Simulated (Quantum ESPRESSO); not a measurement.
The system is TaRu.

```xyz
2
Lattice="3.0530 0.0000 0.0000 0.0000 3.0530 0.0000 0.0000 0.0000 3.3890" Properties=species:S:1:pos:R:3 pbc="T T T"
Ta    1.5265    1.5265    1.6945
Ru    0.0000    0.0000    0.0000
```

| Quantity | Value |
| --- | --- |
| Program | Quantum ESPRESSO 7.5 |
| Task | relaxation of cell and atoms |
| Functional | PBEsol |
| Dispersion | D3 |
| Potentials or basis | GBRV 1.5 PBEsol |
| Cutoff | 762 eV |
| Density cutoff | 6095 eV |
| k mesh | 9 × 9 × 8 |
| Occupations | fermi-dirac, width 0.05 eV |
| Spin | no spin polarisation |

At the start: pressure -9.4 GPa; volume 15.79 Å³/atom.

**Question.** How do energy, volume and symmetry change on relaxing?

**Answer.** Over 6 steps the energy falls by 17.4 meV/atom and the volume is 15.24 Å³/atom (-3.5 %); space group P4/mmm (No. 123, to 0.05 Å).

The path:
```
step  energy change (eV)  largest force (eV/Å)  pressure (GPa)  volume (Å³)
   1              0.0000                0.0000           -9.42        31.59
   2             -0.0271                0.0000           -4.44        30.97
   3             -0.0343                0.0000            0.24        30.44
   4             -0.0344                0.0000            0.07        30.46
   5             -0.0347                0.0000           -0.23        30.49
   6             -0.0348                0.0000           -0.10        30.48
```

Final structure:
```cif
data_structure
_symmetry_space_group_name_H-M 'P 1'
_symmetry_Int_Tables_number 1
_cell_length_a 3.0082
_cell_length_b 3.0082
_cell_length_c 3.3679
_cell_angle_alpha 90.000
_cell_angle_beta 90.000
_cell_angle_gamma 90.000
_cell_volume 30.48
loop_
_atom_site_label
_atom_site_type_symbol
_atom_site_fract_x
_atom_site_fract_y
_atom_site_fract_z
_atom_site_occupancy
Ta1 Ta 0.50000 0.50000 0.50000 1
Ru1 Ru 0.00000 0.00000 0.00000 1
```

Caveat: pairwise dispersion overbinds metals, which lowers pressure and volume.

Timing: the PBEsol+D3 cell relaxation behind this (2 atoms in its input) took 2.7 min on 2 MPI ranks of Arm Neoverse V1. The host was shared, so the time is rough.
